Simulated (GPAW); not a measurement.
Runs of GPAW 26.7.0 on GaP. The structure is cubic, space group F-43m (No. 216). Conventional cell: a = 5.451 Å, b = 5.451 Å, c = 5.451 Å, α = 90.00°, β = 90.00°, γ = 90.00°. Around Ga (site symmetry -43m) lie 4 P at 2.36 Å. P (site symmetry -43m) is surrounded by 4 Ga at 2.36 Å. 

```tsv
task	level	potentials or basis	cell	k mesh	cutoff (eV)	eigensolver	maxiter	optimizer	fmax	max steps	gap on the mesh (eV)	pressure (GPa)	V0 of scaled cells (Å³/atom)	B0 (GPa)
equation of state	OLYP+D4	PAW data sets generated in the run's folder for this functional, pw	as given	8 × 8 × 8	600	davidson	150	-	-	-	-	-	(c)	96
relaxation of cell and atoms	PBEsol	PAW data sets generated in the run's folder for this functional, pw	relaxed to 10 GPa	8 × 8 × 8	600	-	150	BFGS	0.02 eV/Å	60	1.36	10.0	-	-
equation of state	LDA	JTH PAW 2.0, LDA, pw	as given	8 × 8 × 8	600	-	150	-	-	-	-	-	(a)	90
single point	PBE	GPAW PAW data sets (gpaw-data 1.2.1), pw	as given	7 × 7 × 7	450	-	120	-	-	-	(b)	4.6	-	-
equation of state	LDA	the program's PAW data sets (release 1.2.1) made for this functional, pw	as given	8 × 8 × 8	600	-	150	-	-	-	-	-	20.07	92
equation of state	PBEint	PAW data sets generated in the run's folder for this functional, pw	as given	8 × 8 × 8	600	-	150	-	-	-	-	-	20.83	85
```

Alike in all rows: no spin polarisation; smearing fermi-dirac 0.05 eV.

Fill in the values left out.

(a) 19.56; (b) 1.61; (c) 19.59.

Caveats: the data sets keep Ga 3d, Li 1s and Be 1s frozen, and some such compounds lay over 1.5 % in volume off other programs (some runs); the real-space grid changes only in steps as the cell moves (some runs); the program truncates these outside data sets (some runs); the cutoff is short for stress and forces, so pressures can be off by a GPa or more (some runs); an odd mesh through Γ misses points on the zone boundary, where band edges often lie (some runs).

A k mesh can miss the band edges, and the runs leave out spin-orbit coupling on Ga.

Wall-clock times with 2 atoms in the input: PBE single point, 12 s; PBEsol cell relaxation, 40 s; OLYP+D4 equation of state, 51 s; LDA equation of state (2 runs), 42 to 60 s each; PBEint equation of state, 51 s. They ran on one thread of various Arm Neoverse and Intel Xeon processors. The times give a sense of scale, and aren't a controlled comparison. The hosts were shared with other jobs.
